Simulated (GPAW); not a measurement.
Runs of GPAW 26.7.0 on Mg. Symmetry: P6_3/mmc, No. 194, hexagonal system. The conventional cell has a = 3.209 Å, b = 3.209 Å, c = 5.210 Å, α = 90.00°, β = 90.00°, γ = 120.00°. Mg (site symmetry -6m2) is surrounded by 12 Mg at 3.20 to 3.21 Å. 

```csv
task,level,potentials or basis,cell,older calculator (legacy_gpaw),optimizer,fmax,max steps,convergence,gap on the mesh (eV),pressure (GPa)
single point,optB88-vdW,"GPAW PAW data sets (gpaw-data 1.2.1), pw",as given,yes,-,-,-,-,none,-
single point,vdW-DF-cx,"GPAW PAW data sets (gpaw-data 1.2.1), pw",as given,-,-,-,-,-,none,-
single point,vdW-DF2,"GPAW PAW data sets (gpaw-data 1.2.1), pw",as given,-,-,-,-,-,none,-
relaxation of cell and atoms,RPBE+D4,"the program's PAW data sets (release 1.2.1) made for this functional, pw",relaxed,-,BFGS,0.01 eV/Å,60,density=1e-05 forces=0.0001,none,0.0
single point,PBE,"GPAW PAW data sets (gpaw-data 1.2.1), pw",as given,-,-,-,-,-,none,-0.4
single point,r2SCAN,"GPAW PAW data sets (gpaw-data 1.2.1), pw",as given,-,-,-,-,-,none,-0.9
single point,BLYP,"PAW data sets generated in the run's folder for this functional, pw",as given,-,-,-,-,-,none,0.4
single point,SCAN,"GPAW PAW data sets (gpaw-data 1.2.1), pw",as given,-,-,-,-,-,none,(a)
```

Alike in all rows: no spin polarisation; k mesh 10 × 10 × 5; cutoff (eV) 800; smearing fermi-dirac 0.05 eV.

Problem. Estimate the missing entries.

Solution. (a) -0.8.

Caveats: the PAW data sets were made with another functional, which shifts forces and pressure a little (some runs); the real-space grid changes only in steps as the cell moves (some runs); pairwise dispersion overbinds metals, which lowers pressure and volume (some runs).

A gap of «none» marks a metal or a gap under the smearing width.

Run times: 8 timed runs behind this (inputs of 2 atoms) took 31 s to 16 min of wall time each (median 33 s), on one thread of Arm Neoverse V2 or Intel Xeon Platinum 8259CL (Skylake/Cascade Lake). For example: optB88-vdW single point, 31 s; PBE single point, 32 s; vdW-DF-cx single point, 33 s; vdW-DF2 single point, 33 s; SCAN single point, 5.1 min; RPBE+D4 cell relaxation, 16 min. Each time covers all that its run computed. The hosts were shared with other jobs, which can slow a run.
